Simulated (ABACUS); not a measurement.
# P2Ru (Pnnm) in ABACUS: reference runs

Aim: a first look at P2Ru with PBEsol, on the cell as given.

All numbers are computed with ABACUS 3.10.1; they aren't measurements. Logs are shortened: lines on timing, memory, paths and dates and some standing lists are left out, and cuts for length are marked.

## Step 1: The structure

The structure is orthorhombic, space group Pnnm (No. 58). Conventional cell: a = 5.117 Å, b = 5.891 Å, c = 2.871 Å, α = 90.00°, β = 90.00°, γ = 90.00°. Around Ru (site symmetry 2/m) lie 6 P at 2.35 to 2.37 Å. P (site symmetry m) is surrounded by 1 P at 2.23 Å and 3 Ru at 2.35 to 2.37 Å.

## Step 2: Single point, PBEsol

INPUT reads:

```
INPUT_PARAMETERS
suffix              P2Ru
calculation         scf
basis_type          pw
pseudo_dir          ./
symmetry            1
dft_functional      pbesol
ecutwfc             84
pseudo_rcut         7
nspin               1
nbands              32
ks_solver           dav
smearing_method     fd
smearing_sigma      0.00367493
scf_thr             1e-08
scf_nmax            100
mixing_type         broyden
mixing_beta         0.7
cal_force           1
cal_stress          1
kpar                4
```

STRU reads:

```
ATOMIC_SPECIES
Ru 101.0700 Ru.upf
P 30.9738 P.upf

LATTICE_CONSTANT
1.8897261246

LATTICE_VECTORS
5.1169000000 0.0000000000 0.0000000000
0.0000000000 5.8915000000 0.0000000000
0.0000000000 0.0000000000 2.8709000000

ATOMIC_POSITIONS
Direct

Ru
0.0
2
0.5000000000 0.5000000000 0.5000000000 1 1 1
0.0000000000 0.0000000000 0.0000000000 1 1 1

P
0.0
4
0.3383000000 0.8727000000 0.5000000000 1 1 1
0.6617000000 0.1273000000 0.5000000000 1 1 1
0.8383000000 0.6273000000 0.0000000000 1 1 1
0.1617000000 0.3727000000 0.0000000000 1 1 1
```

KPT reads:

```
K_POINTS
0
Gamma
5 5 9 0 0 0
```

Potentials or basis: PseudoDojo NC SR 0.4.1 PBEsol standard, plane waves.

Run with:

```sh
> OMP_NUM_THREADS=1 mpirun -np 4 abacus > log
```

running log:

```text
ABACUS v3.10.1

               Atomic-orbital Based Ab-initio Computation at UStc

 ------------------------------------------------------------------------------------

 READING GENERAL INFORMATION
                           global_out_dir = OUT.P2Ru/
                           global_in_card = INPUT
                               pseudo_dir = ./
                              orbital_dir =
                                    DSIZE = 4
                                    GSIZE = 1

 READING UNITCELL INFORMATION
                                    ntype = 2
                  lattice constant (Bohr) = 1.88973
              lattice constant (Angstrom) = 1

 READING ATOM TYPE 1
                               atom label = Ru
                      L=0, number of zeta = 1
                      L=1, number of zeta = 1
                      L=2, number of zeta = 1
             number of atom for this type = 2

 READING ATOM TYPE 2
                               atom label = P
                      L=0, number of zeta = 1
                      L=1, number of zeta = 1
                      L=2, number of zeta = 1
             number of atom for this type = 4

                        TOTAL ATOM NUMBER = 6
DIRECT COORDINATES
    atom                   x                   y                   z     mag                  vx                  vy                  vz
taud_Ru1            0.5000000000        0.5000000000        0.5000000000  0.0000        0.0000000000        0.0000000000        0.0000000000
taud_Ru2            0.0000000000        0.0000000000        0.0000000000  0.0000        0.0000000000        0.0000000000        0.0000000000
taud_P1            0.3383000000        0.8727000000        0.5000000000  0.0000        0.0000000000        0.0000000000        0.0000000000
taud_P2            0.6617000000        0.1273000000        0.5000000000  0.0000        0.0000000000        0.0000000000        0.0000000000
taud_P3            0.8383000000        0.6273000000        0.0000000000  0.0000        0.0000000000        0.0000000000        0.0000000000
taud_P4            0.1617000000        0.3727000000        0.0000000000  0.0000        0.0000000000        0.0000000000        0.0000000000

                          Volume (Bohr^3) = 584.047
                             Volume (A^3) = 86.5467

 Lattice vectors: (Cartesian coordinate: in unit of a_0)
              +5.1169                  +0                  +0
                   +0             +5.8915                  +0
                   +0                  +0             +2.8709
 Reciprocal vectors: (Cartesian coordinate: in unit of 2 pi/a_0)
            +0.195431                  -0                  +0
                   -0           +0.169736                  -0
                   +0                  -0           +0.348323
 The esolver type has been set to : ksdft_pw

                PAO radial cut off (Bohr) = 7

 Read in pseudopotential file is Ru.upf
                     pseudopotential type = NC
          exchange-correlation functional = PBESOL
                 nonlocal core correction = 1
                        valence electrons = 16
                                     lmax = 2
                           number of zeta = 4
                     number of projectors = 6
                           L of projector = 0
                           L of projector = 0
                           L of projector = 1
                           L of projector = 1
                           L of projector = 2
                           L of projector = 2
                PAO radial cut off (Bohr) = 7

 Read in pseudopotential file is P.upf
                     pseudopotential type = NC
          exchange-correlation functional = PBESOL
                 nonlocal core correction = 1
                        valence electrons = 5
                                     lmax = 2
                           number of zeta = 2
                     number of projectors = 6
                           L of projector = 0
                           L of projector = 0
                           L of projector = 1
                           L of projector = 1
                           L of projector = 2
                           L of projector = 2
     initial pseudo atomic orbital number = 36

 SETUP THE ELECTRONS NUMBER
            electron number of element Ru = 16
      total electron number of element Ru = 32
             electron number of element P = 5
       total electron number of element P = 20
            AUTOSET number of electrons:  = 52
                           occupied bands = 26
                                   NBANDS = 32
                                   NLOCAL = 54

%%%%%%%%%%%%%%%%%%%%%%%%%%%%%%%%%%%%%%%%%%%%%%%%%%%%%%%%%%%%%%%%%%%%%%%%%%%%%%%%%%%%%%%%%%%%%%%%%%%%%%%%%%
 Warning: the number of valence electrons in pseudopotential > 8 for Ru: [Kr] 4d7 5s1
 Pseudopotentials with additional electrons can yield (more) accurate outcomes, but may be less efficient.
 If you're confident that your chosen pseudopotential is appropriate, you can safely ignore this warning.
%%%%%%%%%%%%%%%%%%%%%%%%%%%%%%%%%%%%%%%%%%%%%%%%%%%%%%%%%%%%%%%%%%%%%%%%%%%%%%%%%%%%%%%%%%%%%%%%%%%%%%%%%%

 SETUP THE PLANE WAVE BASIS
 energy cutoff for charge/potential (unit:Ry) = 336
            fft grid for charge/potential = [ 60, 72, 32 ]
                        fft grid division = [ 1, 1, 1 ]
        big fft grid for charge/potential = [ 60, 72, 32 ]
                                     nbxx = 138240
                                     nrxx = 138240

 SETUP PLANE WAVES FOR CHARGE/POTENTIAL
                    number of plane waves = 60771
                         number of sticks = 2881

 PARALLEL PW FOR CHARGE/POTENTIAL
     PROC   COLUMNS(POT)             PW
        1           2881          60771
 --------------- sum -------------------
        1           2881          60771
                            number of |g| = 8354
                                  max |g| = 30.3929
                                  min |g| = 0
[... 38 lines left out ...]
                                       C4 = 0
                                       C6 = 0
                                       S1 = 1
                                       S3 = 0
                                       S4 = 0
                                       S6 = 0
                              POINT GROUP = C_2h
                                       C2 = 3
                                       C3 = 0
                                       C4 = 0
                                       C6 = 0
                                       S1 = 3
                                       S3 = 0
                                       S4 = 0
                                       S6 = 0
               POINT GROUP IN SPACE GROUP = D_2h

 SETUP K-POINTS
                                    nspin = 1
                   Input type of k points = Monkhorst-Pack(Gamma)
                                   nkstot = 225
                       right hand lattice = 1
(for reciprocal lattice: )
                             BRAVAIS TYPE = 8
                     BRAVAIS LATTICE NAME = 08. Orthorhombic P(simple)
                                    ibrav = 8
                       right hand lattice = 1
(for k-lattice: )
                             BRAVAIS TYPE = 8
                     BRAVAIS LATTICE NAME = 08. Orthorhombic P(simple)
                                    ibrav = 8
                       right hand lattice = 1
                        ROTATION MATRICES = 8
                               nkstot_ibz = 45
K-POINTS REDUCTION ACCORDING TO SYMMETRY
     IBZ    DIRECT_X    DIRECT_Y    DIRECT_Z  WEIGHT  ibz2bz
       1  0.00000000  0.00000000  0.00000000  0.0044       0
       2  0.20000000  0.00000000  0.00000000  0.0089       1
       3  0.40000000  0.00000000  0.00000000  0.0089       2
       4  0.00000000  0.20000000  0.00000000  0.0089       5
       5  0.20000000  0.20000000  0.00000000  0.0178       6
       6  0.40000000  0.20000000  0.00000000  0.0178       7
[... 22 lines left out ...]
      29  0.20000000  0.00000000  0.33333333  0.0178      76
      30  0.40000000  0.00000000  0.33333333  0.0178      77
[... 15 further k points ...]

                               nkstot now = 45
[... K-POINTS DIRECT COORDINATES: 45 rows ...]

           k-point number in this process = 12
       minimum distributed K point number = 11
[... stars of the k points ...]

[... K-POINTS CARTESIAN COORDINATES: 12 rows ...]

[... K-POINTS DIRECT COORDINATES: 12 rows ...]

 SETUP PLANE WAVES FOR WAVE FUNCTIONS
     energy cutoff for wavefunc (unit:Ry) = 84
              fft grid for wave functions = [ 60, 72, 32 ]
                    number of plane waves = 8465
                         number of sticks = 773

 PARALLEL PW FOR WAVE FUNCTIONS
     PROC   COLUMNS(POT)             PW
        1            773           8465
 --------------- sum -------------------
        1            773           8465

 SETUP NONLOCAL PSEUDOPOTENTIALS IN PLANE WAVE BASIS
 Ru non-local projectors:
 projector 1 L=0
 projector 2 L=0
 projector 3 L=1
 projector 4 L=1
 projector 5 L=2
 projector 6 L=2
 P non-local projectors:
 projector 1 L=0
 projector 2 L=0
 projector 3 L=1
 projector 4 L=1
 projector 5 L=2
 projector 6 L=2
      TOTAL NUMBER OF NONLOCAL PROJECTORS = 108

 Init Non-Local PseudoPotential table :
 Init Non-Local-Pseudopotential done.

                                     npwx = 7589

 Make real space PAO into reciprocal space.
       max mesh points in Pseudopotential = 701
     dq(describe PAO in reciprocal space) = 0.01
                                    max q = 1104

 number of pseudo atomic orbitals for Ru is 4
WARNING: norm of atomic wavefunction # 3 of atomic type Ru is 0.99978, renormalized
WARNING: norm of atomic wavefunction # 4 of atomic type Ru is 0.992281, renormalized

 number of pseudo atomic orbitals for P is 2
WARNING: norm of atomic wavefunction # 1 of atomic type P is 0.999978, renormalized
WARNING: norm of atomic wavefunction # 2 of atomic type P is 0.998983, renormalized

 -------------------------------------------
 SELF-CONSISTENT
 -------------------------------------------
                                 init_chg = atomic

 PW ALGORITHM --------------- ION=   1  ELEC=   1--------------------------------

 Density error is 0.595553284406
                          Error Threshold = 0.01
----------------------------------------------------------
     Energy           Rydberg                 eV
----------------------------------------------------------
 E_KohnSham     -459.4983826284      -6251.7962255310
 E_Harris       -471.6983850900      -6417.7857746227
 E_Fermi        1.0844683385         14.7549487049
----------------------------------------------------------
[... 75 lines left out ...]
 Density error is 6.24869118804e-09
                          Error Threshold = 8.72507123806e-11
----------------------------------------------------------
     Energy           Rydberg                 eV
----------------------------------------------------------
 E_KohnSham     -459.7751627562      -6255.5620123617
 E_KS(sigma->0) -459.7751601131      -6255.5619764012
 E_Harris       -459.7738126613      -6255.5436433786
 E_band         -18.0212932271       -245.1922732168
 E_one_elec     -160.3375813899      -2181.5047104411
 E_Hartree      108.3957504606       1474.7998452504
 E_xc           -84.6718058540       -1152.0190195641
 E_Ewald        -323.1615206868      -4396.8380556858
 E_entropy(-TS) -0.0000052861        -0.0000719210
 E_descf        0.0000000000         0.0000000000
 E_exx          0.0000000000         0.0000000000
 E_Fermi        1.0311932135         14.0301034422
----------------------------------------------------------

 charge density convergence is achieved
 final etot is -6255.5620124 eV
 EFERMI = 14.030103442 eV

 STATE ENERGY(eV) AND OCCUPATIONS    NSPIN == 1
 1/12 kpoint (Cartesian) = 0.0000 0.0000 0.0000 (7567 pws)
       1       -58.4123     0.00888889
       2       -58.4118     0.00888889
       3       -28.6011     0.00888889
       4       -28.5971     0.00888889
       5       -28.4443     0.00888889
       6       -28.4431     0.00888889
[... 194 lines left out ...]
      31        18.5695    1.32580e-41
      32        18.7533    3.35682e-43

[... levels at 6 further k points ...]

------------------------------------------------------------------------------------------
 TOTAL-FORCE (eV/Angstrom)
------------------------------------------------------------------------------------------
                       Ru1         0.0000000000         0.0000000000         0.0000000000
                       Ru2         0.0000000000         0.0000000000         0.0000000000
                        P1        -0.1096709700        -0.1098675050         0.0000000000
                        P2         0.1096709700         0.1098675050         0.0000000000
                        P3        -0.1096709700         0.1098675050         0.0000000000
                        P4         0.1096709700        -0.1098675050         0.0000000000
------------------------------------------------------------------------------------------

----------------------------------------------------------------
 TOTAL-STRESS (KBAR)
----------------------------------------------------------------
       -20.0452720745        -0.0000000000         0.0000000000
         0.0000000000       -23.8839232069         0.0000000000
         0.0000000000         0.0000000000       -16.3464548965
----------------------------------------------------------------
 TOTAL-PRESSURE: -20.091883 KBAR

 --------------------------------------------
 !FINAL_ETOT_IS -6255.5620123616672572 eV
 --------------------------------------------
```

Run time: 84 s. Hardware: 4 MPI ranks of Intel Xeon Platinum 8259CL at 2.50GHz (Skylake/Cascade Lake), shared host; peak memory 0.84 GiB.

What came out:

| Item | Value |
| --- | --- |
| Free energy | -6255.5620 eV |
| Pressure | -2.0 GPa |
| Largest force | 0.155 eV/Å |
| Band gap on the k mesh | 0.64 eV, indirect (least direct gap 0.99 eV) |

Forces on the atoms (eV/Å):
```
Ru   0.000  0.000  0.000
Ru   0.000  0.000  0.000
P   -0.110 -0.110  0.000
P    0.110  0.110  0.000
P   -0.110  0.110  0.000
P    0.110 -0.110  0.000
```

Stress tensor (GPa, compression positive):
```
-2.00  0.00  0.00
 0.00 -2.39  0.00
 0.00  0.00 -1.63
```

Caveat: there are fewer bands than atomic start orbitals, so a level may be missed at k points of high symmetry; an odd mesh through Γ misses points on the zone boundary, where band edges often lie.
